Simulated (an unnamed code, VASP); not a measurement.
**BaO2 in VASP and in the unnamed code**

File INCAR:

```
SYSTEM = BaO2
PREC = Accurate
ENCUT = 600
EDIFF = 1E-6
ISMEAR = -1
SIGMA = 0.05
LREAL = .FALSE.
LASPH = .TRUE.
NELM = 80
ALGO = Fast
ISIF = 3
LWAVE = .FALSE.
LCHARG = .FALSE.
GGA = B5
ALDAX = 1.0
AGGAX = 1.0
AGGAC = 1.0
ALDAC = 0.0
IVDW = 12
VDW_S6 = 1.0
VDW_S8 = 2.6996
VDW_A1 = 0.4298
VDW_A2 = 4.2359
IBRION = 2
NSW = 40
EDIFFG = -0.005
```

File KPOINTS:

```
regular mesh
0
G
  10 10 10
  0 0 0
```

The input POSCAR:

```
BaO2
1.0
   -1.9008000000      1.9008000000      3.3893000000
    1.9008000000     -1.9008000000      3.3893000000
    1.9008000000      1.9008000000     -3.3893000000
Ba O
1 2
Direct
    0.0000000000      0.0000000000      0.0000000000
    0.6093000000      0.6093000000      0.0000000000
    0.3907000000      0.3907000000      0.0000000000
```

File input.yaml:

```yaml
crystal:
  lattice:
    - [-1.9008, 1.9008, 3.3893]
    - [1.9008, -1.9008, 3.3893]
    - [1.9008, 1.9008, -3.3893]
  atoms:
    - { symbol: Ba, position: [0.0, 0.0, 0.0] }
    - { symbol: O, position: [0.6093, 0.6093, 0.0] }
    - { symbol: O, position: [0.3907, 0.3907, 0.0] }
hamiltonian:
  xc: blyp
  pseudopotentials: { kind: paw }
  dispersion: d3bj
kpoints:
  mp_grid: { grid: [10, 10, 10] }
scf:
  occupations: { method: fermi_dirac, width: 0.05 }
output:
  forces: true
  stress: true
  eigenvalues: true
relax:
  f_tol: 0.01
  max_steps: 40
  cell: { stress_tol: 0.05 }
```

Alike in both runs: task relaxation of cell and atoms; functional BLYP; dispersion D3(BJ); k mesh 10 × 10 × 10; occupations fermi-dirac, width 0.05 eV; no spin polarisation.

```csv
,VASP,unnamed code
version,VASP 6.6.1,unnamed code
potentials or method,"VASP PAW PBE potentials, release 64 (Ba_sv, O)",unnamed-code PAW
plane-wave cutoff (eV),600,420
valence electrons in the cell,22,22
```

|  | VASP | unnamed code | unnamed code less VASP |
| --- | --- | --- | --- |
| gap on the k mesh at the Fermi level, each at its own relaxed structure (eV) | 2.50 | 2.57 | +0.063 |
| relaxed volume (Å³/atom) | 17.22 | 16.81 | -0.402 |
| relaxed cell length with the largest relative difference (Å) | 4.413 | 4.377 | -0.0359 |
| energy change over the relaxation (meV/atom) | -16 | -5 | +10.1 |

Caveats: spin-orbit coupling is left out, which moves the levels of the heavy elements; the PAW data sets were made with another functional, which shifts forces and pressure a little (VASP); the plane-wave basis is chosen anew once the cell has moved, so the energies of steps on either side of that aren't comparable (unnamed code); the pressure holds a Pulay correction of +0.6 GPa for the finite cutoff (unnamed code); the PAW data sets come from PBE, with cores solved anew for the run's functional, which leaves a small shift of forces and pressure (unnamed code). Zero-point motion and thermal expansion aren't in these numbers. A k mesh can miss the band edges.

Time and hardware:

- unnamed code: 27 s of wall time on 1 thread of an Intel Xeon at 2.3 GHz, started by `dft run input.yaml --threads 1 --pin off --max-ram 3584MiB --backend cpu --events-out ev --progress --plain --runs-dir out`.

Each run was timed once on a shared host, so it is rough. The unnamed code's time covers its whole relaxation, of 8 steps. The unnamed code was a development build.
